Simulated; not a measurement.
# Notes on Ca₃GeN

```
N Ge Ca
1.0
     4.76453    0.00000    0.00000
     0.00000    4.76453    0.00000
     0.00000    0.00000    4.76453
N Ge Ca
1 1 3
Direct
  0.50000 0.50000 0.50000
  0.00000 0.00000 0.00000
  0.00000 0.50000 0.50000
  0.50000 0.00000 0.50000
  0.50000 0.50000 0.00000
```

Method: PBE, spin-orbit coupling; PAW, plane waves to 420 eV, 7×7×7 Γ-centred mesh, fermi-dirac occupations (width 0.1 eV), atoms fixed.

The state carries no moments; the state need not be the lowest.

Question: How is the charge shared?

Answer: Bader charges in e: Ca +1.30, Ge -1.97, N -1.92. In the mean Ca gives up most and Ge takes most.

Question: What happens at the Fermi level?

Answer: It is a metal, with about 3.8 states/eV a cell as the mean within 0.25 eV of the Fermi level, mostly Ge p (72 %).

Question: Are the atoms at rest?

Answer: The forces vanish by the symmetry of the sites.

Question: Is it stable against the elements?

Answer: -0.73 eV an atom against the elements' usual phases (free molecules for gases, crystals otherwise, with no correction for O₂ or N₂), so it is bound against them; other compounds may still compete. Relaxing would lower it.

Question: What does the stress say?

Answer: The pressure is 2.0 GPa (compression positive), so with the atoms held at these fractions the cell would first expand.

Origin: a database entry at a rescaled volume. Caveats: started without moments under time reversal, so no moment could form.

Cost: the run behind this (5 atoms in its input) took 29 s of wall time on 2 threads (processor not recorded). The program was a development build.
